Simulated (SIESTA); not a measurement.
B3Ru2:

```xyz
10
Lattice="2.9051 0.0000 0.0000 -1.4526 2.5159 0.0000 0.0000 0.0000 12.8125" Properties=species:S:1:pos:R:3 pbc="T T T"
Ru    1.4526    0.8386   11.0207
Ru    0.0000    1.6773    4.6144
Ru    1.4526    0.8386    8.1981
Ru    0.0000    1.6773    1.7918
B     1.4526    0.8386    3.2031
B     0.0000    1.6773    9.6094
B     1.4526    0.8386    0.3562
B     0.0000    1.6773    6.7624
B     1.4526    0.8386    6.0501
B     0.0000    1.6773   12.4563
```

```yaml
Program: SIESTA 5.4.2
Task: single point
Functional: PBEsol
Potentials_or_basis: PseudoDojo 0.4 standard (PBEsol files)
Basis: DZP (energy shift 0.003 Ry; two zetas on semicore shells)
Grid_cutoff: 800 Ry
Energy_shift: 0.003 Ry
k_mesh: 10 × 10 × 2
Occupations: fermi-dirac, width 0.05 eV
Spin: no spin polarisation
```

On this cell: pressure -0.3 GPa; largest force 1.026 eV/Å; band gap on the k mesh none (metal or under the smearing width).

The same run follows on a disturbed copy (atoms moved at random, drawn with an rms of 0.05 Å):

```
Ru B
1.0
     2.90510    0.00000    0.00000
    -1.45255    2.51589    0.00000
     0.00000    0.00000   12.81250
Ru B
4 6
Direct
  0.65475 0.30669 0.86245
  0.34451 0.67167 0.35860
  0.66600 0.32683 0.64217
  0.33451 0.67759 0.14075
  0.67790 0.35056 0.25121
  0.33830 0.67387 0.75121
  0.66776 0.33978 0.03157
  0.31951 0.65825 0.52842
  0.66265 0.32026 0.47392
  0.34530 0.67890 0.97171
```

Task: What does the disturbed cell give?

Result: The energy (extrapolated to zero smearing) moves by +8.1 meV/atom; pressure 0.0 GPa; largest force 1.333 eV/Å; band gap on the k mesh none (metal or under the smearing width).

Forces on the atoms (eV/Å):
```
Ru   0.059  1.310 -0.241
Ru  -0.287 -0.104  0.919
Ru  -0.233  0.149 -0.268
Ru   0.206 -0.005 -0.081
B    0.011 -0.206 -0.157
B    0.033 -0.677  0.041
B    0.100  0.067  0.470
B    0.519 -0.035  0.950
B   -0.172  0.307 -1.259
B   -0.235 -0.807 -0.376
```

Stress tensor (GPa, compression positive):
```
-0.95  0.23  0.08
 0.23  1.34 -0.46
 0.08 -0.46 -0.40
```

Caveats: the basis of atomic orbitals isn't converged, which shifts pressures, moduli and gaps; forces of over 1 eV/Å show positions far from the minimum, so gaps and moduli don't describe the material at rest (some runs).

Cost: of two timed runs behind this (PBEsol single point; inputs of 10 atoms), the shorter needed 7 min of wall time and the longer 8.3 min, on one thread of Intel Xeon 6975P-C (Granite Rapids). Launch command: `siesta B3Ru2.fdf > B3Ru2.out 2>&1`. The hosts were shared, so the times are rough.
